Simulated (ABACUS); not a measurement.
Runs of ABACUS 3.10.1 on PbO (Litharge). It takes space group P4/nmm (No. 129, tetragonal). The conventional cell has a = 3.990 Å, b = 3.990 Å, c = 5.010 Å, α = 90.00°, β = 90.00°, γ = 90.00°. Pb (site symmetry 4mm) is surrounded by 4 O at 2.33 Å. O (site symmetry -4m2) is surrounded by 4 Pb at 2.33 Å. 

| cell | gap on the mesh (eV) | pressure (GPa) | largest force (eV/Å) |
| --- | --- | --- | --- |
| as given | 1.61 | 3.5 | 0.07 |
| cell strained by -0.03 along c | 1.68 | (c) | 0.58 |
| cell strained by +0.06 along c | 1.53 | -0.8 | 0.94 |
| cell strained by -0.06 along c | 1.72 | 8.9 | (b) |
| cell strained by +0.03 along c | (a) | 1.2 | 0.45 |

Alike in all rows: task single point; level PBE; potentials or basis PseudoDojo NC SR 0.4.1 PBE standard, plane waves; no spin polarisation; k mesh 5 × 5 × 4; cutoff (eV) 1143; smearing fermi-dirac 0.05 eV.

Question: Fill in the values left out.

Answer: (a) 1.56; (b) 1.10; (c) 6.0.

Caveats: spin-orbit coupling is left out, which as a rule narrows the gap of such compounds by several tenths of an eV; an odd mesh through Γ misses points on the zone boundary, where band edges often lie; forces of over 1 eV/Å show positions far from the minimum, so gaps and moduli don't describe the material at rest (some runs).

A k mesh can miss the band edges, and the runs leave out spin-orbit coupling on Pb.

Cost: 5 timed runs behind this (PBE single point; inputs of 4 atoms) took 19 to 27 s of wall time each (median 20 s), on 4 MPI ranks of Intel Xeon Platinum 8259CL (Skylake/Cascade Lake). The hosts were shared with other jobs.
